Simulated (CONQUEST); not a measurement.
The system is BaO.

```
Ba O
1.0
     3.88909    0.00000    0.00000
     0.00000    3.88909    0.00000
     0.00000    0.00000    5.50000
Ba O
2 2
Direct
  0.00507 0.98866 0.99908
  0.50507 0.48866 0.49908
  0.00796 0.99855 0.50477
  0.50796 0.49855 0.00477
```

The cell isn't the ideal one: atoms moved at random, drawn with an rms of 0.05 Å.

Base run:

- Program: CONQUEST 1.3
- Functional: PBE
- Potentials or basis: PseudoDojo NC PBE, DZP, grid cutoff 150 Ha
- k mesh: 7 × 7 × 5
- Occupations: fermi-dirac, width 0.05 eV
- Spin: no spin polarisation

Its results: band gap on the k mesh 1.86 eV; pressure 4.9 GPa; largest force 0.064 eV/Å.

Problem. The run is repeated on the same cell with these changes: potentials or basis from PseudoDojo NC PBE, DZP, grid cutoff 150 Ha to PseudoDojo NC PBE, DZ, grid cutoff 150 Ha. What comes out?

Solution. Band gap on the k mesh 2.21 eV; pressure 3.4 GPa; largest force 0.220 eV/Å.

Caveats: spin-orbit coupling is left out, which moves the levels of the heavy elements; the basis of atomic orbitals isn't converged, which shifts pressures, moduli and gaps; an odd mesh through Γ misses points on the zone boundary, where band edges often lie (some runs); the atomic basis is small (some runs); the box holds several primitive cells, so bands are folded and the points are those of the box's own zone (some runs).

Of two timed runs behind this (PBE single point), the shorter needed 36 s of wall time and the longer 2 min, on one thread of Intel Xeon Platinum 8488C (Sapphire Rapids). Launch command: `OMP_NUM_THREADS=1 Conquest`. The hosts were shared, so the times are rough.
